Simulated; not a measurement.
# K (Im-3m): notebook

One crystal, K, is run at these levels: PBE; tasks: relaxation of cell and atoms.

All numbers are computed with an electronic-structure code; they aren't measurements. Logs are shortened: lines on timing, memory, paths and dates and some standing lists are left out, and cuts for length are marked.

### 1 The crystal as given

Symmetry: Im-3m, No. 229, cubic system. The conventional cell has a = 5.395 Å, b = 5.395 Å, c = 5.395 Å, α = 90.00°, β = 90.00°, γ = 90.00°.

### 2 Relaxation of cell and atoms, PBE, target pressure 5 GPa, at which the enthalpy is minimised

The input, input.yaml:

```yaml
crystal:
  lattice:
    - [-2.6975585167, 2.6975585167, 2.6975585167]
    - [2.6975585167, -2.6975585167, 2.6975585167]
    - [2.6975585167, 2.6975585167, -2.6975585167]
  atoms:
    - { symbol: K, position: [0.0, 0.0, 0.0] }
hamiltonian:
  xc: pbe
  pseudopotentials: { kind: paw }
kpoints:
  mp_grid: { grid: [7, 7, 7] }
scf:
  occupations: { method: fermi_dirac, width: 0.05 }
output:
  forces: true
  stress: true
  eigenvalues: true
relax:
  f_tol: 0.01
  max_steps: 40
  cell: { stress_tol: 0.05, p_target: 5.0 }
```

Potentials or basis: built-in PAW.

Run with:

```
$ dft run input.yaml --threads 2 --pin off --max-ram 5632MiB --backend cpu --events-out ev --progress --plain --runs-dir out
```

Output:

```text
Warning: RAYON_NUM_THREADS=2 ignored (pool sized by the plan → 2); use --threads N
Engine: dft, aarch64-unknown-linux-gnu
Pseudopotentials: kind: paw
Pseudopotential: K, paw, valence charge 9, recommended cutoff 420 eV (normal), K.paw
Functional definition: PBE
  parameter kappa = 0.804
  parameter beta = 0.06672455060314922
  exchange = pbe_x(kappa = kappa, mu = beta*pi^2/3)
  correlation = pbe_c(beta = beta)
Crystal: 1 atoms, lattice volume = 78.519 Å³
Basis set: ecut = 420 eV, 1505 PW (Γ), exchange–correlation on 64×64×64 points (8 copies of the dense FFT grid, shifted against one another)
Bands: 9, of which v1, the nominal top of the filled ones, is band 5 counted from 1 (4 counted from 0)
Symmetry: 48 space group operations
Space group: Im-3m (ITA 229), of the structure as read, at distance tolerance 4.3e-5 Å
k-points: 20 of 343
Non-local potential: K, projectors of the file, l = 0: 3, l = 1: 2, l = 2: 2
PAW form: soft (Blöchl's): semilocal exchange-correlation on the pseudo side does not see the compensation charge
PAW one-centre angular grid: K, 110 points (default); XC on 64 Gauss nodes
Initial density: superposition of atomic densities (neutral atoms: chi_scale 0, normalization atom), corrected by the library's trained network
Initial wavefunctions: pseudopotential atomic-orbital guess
Functional: x = pbe(κ = 0.804, μ = 0.2195149727645171), c = pbe(β = 0.06672455060314922)
SCF iter   1: F=—  HF=-1537.785756 eV  |F-HF|=—  |Δ(HF+E_count)|=         —  Δρ=3.43e-4  dr2=4.79e-5  ethr=1.77e-3  ⟨swp⟩=5.5  Hψ=1355  notcnv=0
preconditioner: auto → none  [insulator: Δε(μ)=0.195 eV  Ē_g=3.932 eV  σ=0.050 eV  W_gap=0.72  n_scr=12 (ndim 8)  ℏωp=4.2 eV  f_vac=0.000  D(μ)=0.86/eV (n_scr^D=0)  ε∞_Penn≈2.1]
SCF iter   2: F=—  HF=-1537.785680 eV  |F-HF|=—  |Δ(HF+E_count)|=   7.58e-5  Δρ=2.21e-4  dr2=3.39e-5  ethr=5.33e-7  ⟨swp⟩=2.2  Hψ=437  notcnv=0
SCF iter   3: F=—  HF=-1537.785768 eV  |F-HF|=—  |Δ(HF+E_count)|=   8.79e-5  Δρ=1.02e-4  dr2=5.46e-6  ethr=3.77e-7  ⟨swp⟩=2.0  Hψ=272  notcnv=0
SCF iter   4: F=—  HF=-1537.785775 eV  |F-HF|=—  |Δ(HF+E_count)|=   6.32e-6  Δρ=6.48e-5  dr2=2.97e-6  ethr=6.07e-8  ⟨swp⟩=1.6  Hψ=191  notcnv=0
iter 5 did not close the SCF: its close was put off for the readings that it lacked (scf_convergence_deferred on its scf_iter line)
SCF iter   5: F=-1537.785773 eV  HF=-1537.785773 eV  |F-HF|=2.03e-10  |Δ(HF+E_count)|=   1.43e-6  Δρ=1.17e-6  dr2=9.09e-10  ethr=3.30e-8  ⟨swp⟩=2.0  Hψ=259  notcnv=0
SCF iter   6: F=-1537.785773 eV  HF=-1537.785773 eV  |F-HF|=1.84e-10  |Δ(HF+E_count)|=  7.77e-10  Δρ=5.72e-7  dr2=2.30e-10  ethr=1.01e-11  ⟨swp⟩=1.1  Hψ=528  notcnv=0
SCF 1 converged in 6 iterations: F = -1537.785773 eV  dr2 = 2.30e-10
relax step   1: F+E_penalty+E_count = -1537.78577320 eV  Δ(F+E_penalty+E_count) = +0.000e0 eV  max|allowed force component| = 0.000e0 eV/Å  Δτ_max = 0.0000 Å  P = -0.203 GPa  Ω = 78.519 Å³  (6 SCF iters, dr2 threshold 1.00e-7 eV, accepted)
Crystal: 1 atoms, lattice volume = 67.586 Å³
Basis set: ecut = 420 eV, 1289 PW (Γ), exchange–correlation on 64×64×64 points (8 copies of the dense FFT grid, shifted against one another)
Initial density: handed on by an earlier stage of this run
Initial wavefunctions: those handed on with the density
iter 1 solved again at ethr=3.44e-6 eV; its pass at ethr=3.10e-3 eV (dr2=3.10e-4 eV) is discarded
SCF iter   1: F=—  HF=-1537.782727 eV  |F-HF|=—  |Δ(HF+E_count)|=         —  Δρ=4.22e-4  dr2=3.02e-4  ethr=3.44e-6  ⟨swp⟩=2.4  Hψ=1739  notcnv=0
preconditioner: auto → none  [insulator: Δε(μ)=0.207 eV  Ē_g=4.191 eV  σ=0.050 eV  W_gap=0.74  n_scr=12 (ndim 8)  ℏωp=4.5 eV  f_vac=0.000  D(μ)=0.80/eV (n_scr^D=0)  ε∞_Penn≈2.2]
SCF iter   2: F=—  HF=-1537.782633 eV  |F-HF|=—  |Δ(HF+E_count)|=   9.36e-5  Δρ=1.87e-4  dr2=3.81e-5  ethr=3.35e-6  ⟨swp⟩=2.8  Hψ=279  notcnv=0
SCF iter   3: F=—  HF=-1537.782636 eV  |F-HF|=—  |Δ(HF+E_count)|=   2.64e-6  Δρ=5.15e-5  dr2=2.30e-6  ethr=4.24e-7  ⟨swp⟩=1.2  Hψ=195  notcnv=0
SCF iter   4: F=-1537.782636 eV  HF=-1537.782636 eV  |F-HF|=5.15e-9  |Δ(HF+E_count)|=   7.40e-7  Δρ=5.69e-6  dr2=9.73e-9  ethr=1.11e-9  ⟨swp⟩=3.4  Hψ=755  notcnv=0
SCF 2 converged in 4 iterations: F = -1537.782636 eV  dr2 = 9.73e-9
relax step   2: F+E_penalty+E_count = -1537.78263649 eV  Δ(F+E_penalty+E_count) = +3.137e-3 eV  max|allowed force component| = 0.000e0 eV/Å  Δτ_max = 0.0000 Å  P = +0.362 GPa  Ω = 67.586 Å³  energy of the carried Pulay correction = +1.863e-5 eV  (4 SCF iters, dr2 threshold 1.00e-7 eV, accepted)
Crystal: 1 atoms, lattice volume = 57.718 Å³
[... 35 lines left out ...]
SCF iter   1: F=—  HF=-1537.484528 eV  |F-HF|=—  |Δ(HF+E_count)|=         —  Δρ=2.91e-4  dr2=8.07e-5  ethr=8.32e-7  ⟨swp⟩=2.0  Hψ=1587  notcnv=0
preconditioner: auto → none  [insulator: Δε(μ)=0.196 eV  Ē_g=4.796 eV  σ=0.050 eV  W_gap=0.69  n_scr=12 (ndim 8)  ℏωp=5.6 eV  f_vac=0.000  D(μ)=0.74/eV (n_scr^D=0)  ε∞_Penn≈2.4]
SCF iter   2: F=—  HF=-1537.484509 eV  |F-HF|=—  |Δ(HF+E_count)|=   1.89e-5  Δρ=1.45e-4  dr2=1.10e-5  ethr=8.32e-7  ⟨swp⟩=2.6  Hψ=271  notcnv=0
SCF iter   3: F=—  HF=-1537.484511 eV  |F-HF|=—  |Δ(HF+E_count)|=   1.70e-6  Δρ=3.71e-5  dr2=6.26e-7  ethr=1.23e-7  ⟨swp⟩=1.0  Hψ=180  notcnv=0
SCF iter   4: F=-1537.484511 eV  HF=-1537.484511 eV  |F-HF|=1.40e-9  |Δ(HF+E_count)|=   3.03e-7  Δρ=4.66e-6  dr2=3.28e-9  ethr=1.11e-9  ⟨swp⟩=5.0  Hψ=967  notcnv=0
SCF 6 converged in 4 iterations: F = -1537.484511 eV  dr2 = 3.28e-9
relax step   6: F+E_penalty+E_count = -1537.48451141 eV  Δ(F+E_penalty+E_count) = -4.859e-2 eV  max|allowed force component| = 0.000e0 eV/Å  Δτ_max = 0.0000 Å  P = +4.941 GPa  Ω = 43.725 Å³  energy of the carried Pulay correction = +7.086e-5 eV  (4 SCF iters, dr2 threshold 1.00e-7 eV, accepted)
Crystal: 1 atoms, lattice volume = 43.590 Å³
iter 1 solved again at ethr=6.86e-9 eV; its pass at ethr=3.10e-3 eV (dr2=6.18e-7 eV) is discarded
SCF iter   1: F=—  HF=-1537.480330 eV  |F-HF|=—  |Δ(HF+E_count)|=         —  Δρ=2.69e-5  dr2=6.54e-7  ethr=6.86e-9  ⟨swp⟩=2.0  Hψ=1483  notcnv=0
preconditioner: auto → none  [insulator: Δε(μ)=0.196 eV  Ē_g=4.802 eV  σ=0.050 eV  W_gap=0.69  n_scr=12 (ndim 8)  ℏωp=5.6 eV  f_vac=0.000  D(μ)=0.74/eV (n_scr^D=0)  ε∞_Penn≈2.4]
SCF iter   2: F=—  HF=-1537.480330 eV  |F-HF|=—  |Δ(HF+E_count)|=   2.07e-8  Δρ=1.31e-5  dr2=8.48e-8  ethr=6.86e-9  ⟨swp⟩=2.6  Hψ=272  notcnv=0
SCF iter   3: F=-1537.480330 eV  HF=-1537.480330 eV  |F-HF|=1.33e-9  |Δ(HF+E_count)|=   3.52e-9  Δρ=3.33e-6  dr2=4.81e-9  ethr=9.74e-11  ⟨swp⟩=3.0  Hψ=623  notcnv=0
SCF 7 converged in 3 iterations: F = -1537.480330 eV  dr2 = 4.81e-9
relax step   7: F+E_penalty+E_count = -1537.48032951 eV  Δ(F+E_penalty+E_count) = +4.182e-3 eV  max|allowed force component| = 0.000e0 eV/Å  Δτ_max = 0.0000 Å  P = +4.998 GPa  Ω = 43.590 Å³  energy of the carried Pulay correction = +7.122e-5 eV  (3 SCF iters, dr2 threshold 8.77e-9 eV, accepted)
Basis set: ecut = 420 eV, 887 PW (Γ), exchange–correlation on 54×54×54 points (8 copies of the dense FFT grid, shifted against one another)
Initial wavefunctions: pseudopotential atomic-orbital guess (no wavefunctions were taken with the density)
iter 1 solved again at ethr=1.23e-8 eV; its pass at ethr=3.10e-3 eV (dr2=1.11e-6 eV) is discarded
SCF iter   1: F=—  HF=-1537.480194 eV  |F-HF|=—  |Δ(HF+E_count)|=         —  Δρ=6.88e-5  dr2=2.13e-7  ethr=1.23e-8  ⟨swp⟩=3.1  Hψ=1943  notcnv=0
preconditioner: auto → none  [insulator: Δε(μ)=0.196 eV  Ē_g=4.801 eV  σ=0.050 eV  W_gap=0.69  n_scr=12 (ndim 8)  ℏωp=5.6 eV  f_vac=0.000  D(μ)=0.74/eV (n_scr^D=0)  ε∞_Penn≈2.4]
SCF iter   2: F=—  HF=-1537.480196 eV  |F-HF|=—  |Δ(HF+E_count)|=   1.47e-6  Δρ=3.41e-5  dr2=4.92e-8  ethr=2.36e-9  ⟨swp⟩=2.5  Hψ=271  notcnv=0
SCF iter   3: F=—  HF=-1537.480196 eV  |F-HF|=—  |Δ(HF+E_count)|=   3.12e-7  Δρ=2.55e-6  dr2=5.45e-10  ethr=5.47e-10  ⟨swp⟩=2.2  Hψ=259  notcnv=0
SCF iter   4: F=—  HF=-1537.480196 eV  |F-HF|=—  |Δ(HF+E_count)|=   1.92e-9  Δρ=3.44e-7  dr2=1.53e-11  ethr=6.06e-12  ⟨swp⟩=2.0  Hψ=271  notcnv=0
SCF iter   5: F=-1537.480196 eV  HF=-1537.480196 eV  |F-HF|=4.55e-13  |Δ(HF+E_count)|=  3.30e-11  Δρ=1.20e-8  dr2=2.35e-14  ethr=1.00e-12  ⟨swp⟩=4.5  Hψ=546  notcnv=0
SCF 8 converged in 5 iterations: F = -1537.480196 eV  dr2 = 2.35e-14
relax step   8: F+E_penalty+E_count = -1537.48019586 eV  Δ(F+E_penalty+E_count) = +1.337e-4 eV  max|allowed force component| = 0.000e0 eV/Å  Δτ_max = 0.0000 Å  P = +4.999 GPa  Ω = 43.590 Å³  stress off target by 5.60e-4 GPa  SCF on the basis re-selected at this cell (its energy is not comparable with the rows above)  (5 SCF iters)
basis re-selected at this cell: Δ(F+E_penalty+E_count) = +1.337e-4 eV, ΔP = +0.001 GPa vs the last step (what re-selecting the basis moved, of the pressure what is left beyond the Pulay correction that the steps carried, after the strain that the cell walked since its last selection, with what the two solves' SCF thresholds leave and, on support functions, any second-order correction that the steps lacked; it is no measure of the basis error at this ecutwfc). The dense FFT grid was sized anew with the basis: this SCF ran on 27×27×27 points, the steps before it on 32×32×32, so part of this shift can come from that change (see relax.cell in the input reference). This SCF's stress stands 5.60e-4 GPa from its target on what of the cell is left free (relax.cell.stress_tol is 5.00e-2 GPa) and its largest allowed force component is 0.00e0 eV/Å (relax.f_tol is 1.00e-2 eV/Å): within both
SCF converged after 5 iterations
Free energy (F): -1537.480196 eV
Harris-Foulkes:  -1537.480196 eV  (|F-HF|=4.55e-13)
Internal energy: -1537.474058 eV  (E = F + TS)
E sigma→0 (E₀):  -1537.477127 eV
Entropy (-TS):   -0.006138 eV (-6.138 meV/atom)
Fermi energy:    4.611085 eV
--- Per-component energies (eV) ---
  E_band       = -116.801760
  E_kinetic    = 254.010789
  E_local      = -628.326958  (includes V_loc(G=0)·N_el)
  E_nonlocal   = 13.467095
  E_hartree    = 218.750905
  E_xc         = -134.664272
  E_vxc        = -164.263237  (∫ρ·V_xc dr)
  E_paw        = -782.069504  (= ΣΔE_a)
  E_vpaw       = -29.191256  (= ΣTr[D̂ρ^β])
  E_aug_tail   = -0.000003  (compensation charges beyond the density's cutoff)
  E_ewald      = -478.642110
  E_smearing   = -0.006138  (= −TS)
  E_closure    = 0.000000  (closes the sum)
  Σ components = -1537.480196   (vs F -1537.480196, Δ=0.00e0)
--- Forces (eV/Å), atoms counted from 1 ---
  atom   1  K      0.00000000    -0.00000000     0.00000000
  max |Σ_I F_I| component: 3.12e-31 eV/Å
--- Stress (GPa, compression-positive) ---
        4.999440       0.000000      -0.000000
        0.000000       4.999440       0.000000
        0.000000      -0.000000       4.999440
  P = ⅓ Tr σ = 4.9994 GPa (49.994 kbar)
--- Band table (eV; the first three rows and the last of 20) ---
  k-point 0: bands = ["-27.4446", "-10.7745", "-10.7745", "-10.7745", "1.6462", "9.2442", "9.2442", "9.2442", "10.5404"]
  k-point 1: bands = ["-27.4366", "-10.8484", "-10.7960", "-10.7752", "2.0429", "8.7611", "8.8566", "9.6060", "10.2118"]
  k-point 2: bands = ["-27.4187", "-11.0081", "-10.8439", "-10.7768", "3.1073", "7.4131", "8.1960", "10.4188", "10.6194"]
  k-point 19: bands = ["-27.3750", "-11.0252", "-11.0103", "-11.0103", "5.6448", "5.8650", "9.5706", "9.5706", "9.6252"]
--- Relaxed structure (7 steps of the walk, 7 accepted, 1 SCFs on fresh bases) ---
  F+E_penalty+E_count = -1537.48019586 eV   max|allowed force component| = 0.000e0 eV/Å   (the final SCF, on the basis selected at the relaxed cell)
  cell:  # Å, volume = 43.5901 Å³
    - [-2.2170517923668256, 2.2170517923668256, 2.2170517923668256]
    - [2.2170517923668256, -2.2170517923668256, 2.2170517923668256]
    - [2.2170517923668256, 2.2170517923668256, -2.2170517923668256]
  atoms:
    - { symbol: K, position: [0.0, 0.0, 0.0] }
```

It took 4.4 s on 2 threads of Arm Neoverse V1, shared host; peak memory 0.29 GiB.

What came out:

```yaml
Free_energy: -1537.4802 eV
Relaxed_volume: 43.59 Å³/atom
Relaxed_cell: a = 3.840 Å, b = 3.840 Å, c = 3.840 Å, α = 109.47°, β = 109.47°, γ = 109.47°
Space_group_after_relaxing_to_0.05_Å: Im-3m (No. 229)
Energy_change_on_relaxing_the_enthalpy_is_what_falls: +305.6 meV/atom
Ionic_steps: 8
Pressure_after_relaxing: 5.0 GPa
Band_gap_on_the_k_mesh: none (metal or under the smearing width)
```

Step by step:
```
step  energy change (eV)  largest force (eV/Å)  volume (Å³)
   1              0.0000                0.0000        78.52
   2              0.0031                0.0000        67.59
   3              0.0532                0.0000        57.72
   4              0.1733                0.0000        48.86
   5              0.3498                0.0000        42.25
   6              0.3013                0.0000        43.72
   7              0.3054                0.0000        43.59
   8              0.3056                0.0000        43.59
```

Final structure:
```yaml
crystal:
  lattice:
    - [-2.21705, 2.21705, 2.21705]
    - [2.21705, -2.21705, 2.21705]
    - [2.21705, 2.21705, -2.21705]
  atoms:
    - { symbol: K, position: [0.00000, 0.00000, 0.00000] }
```

Caveat: the volume moved by over 15 %; the plane-wave basis is chosen anew once the cell has moved, so the energies of steps on either side of that aren't comparable.

[end of part 1 of 2]
